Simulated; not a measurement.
The system is TaC.

```
Ta C
1.0
     0.00000    2.22300    2.22300
     2.22300    0.00000    2.22300
     2.22300    2.22300    0.00000
Ta C
1 1
Direct
  0.00000 0.00000 0.00000
  0.50000 0.50000 0.50000
```

Base run:

```yaml
Program: an electronic-structure code
Functional: BLYP
Potentials_or_basis: built-in PAW
Cutoff: "420 eV (not typed: the program's choice for these potentials)"
k_mesh: 10 × 10 × 10
Occupations: fermi-dirac, width 0.05 eV
Spin: no spin polarisation
```

Its results: band gap on the k mesh none (metal or under the smearing width); pressure 17.2 GPa.

Question: The run is repeated on the same cell with these changes: functional from BLYP to HSE03; k mesh from 10 × 10 × 10 to 5 × 5 × 5. What comes out?

Answer: Band gap on the k mesh none (metal or under the smearing width); pressure 1.1 GPa.

Several settings changed at once, so the effect can't be laid on one alone.

Caveats: some runs use coarse meshes; spin-orbit coupling is left out, which moves the levels of the heavy elements; the PAW data sets come from PBE, with cores solved anew for the run's functional, which leaves a small shift of forces and pressure; so large a pressure means that the cell lies far from this level's equilibrium, or that cutoff or potentials fall short (some runs); the thresholds are loose for stress (some runs).

Wall times with 2 atoms in the input: BLYP band structure, 1.5 s on 2 threads of Arm Neoverse V1; HSE03 band structure, 55 s on 2 threads of Arm Neoverse V2. Launch command: `dft run input.yaml --threads 2 --pin off --max-ram 5632MiB --backend cpu --events-out ev --progress --plain --runs-dir out`. Each time covers all that its run computed. The hosts were shared, so the times are rough. The program was a development build.
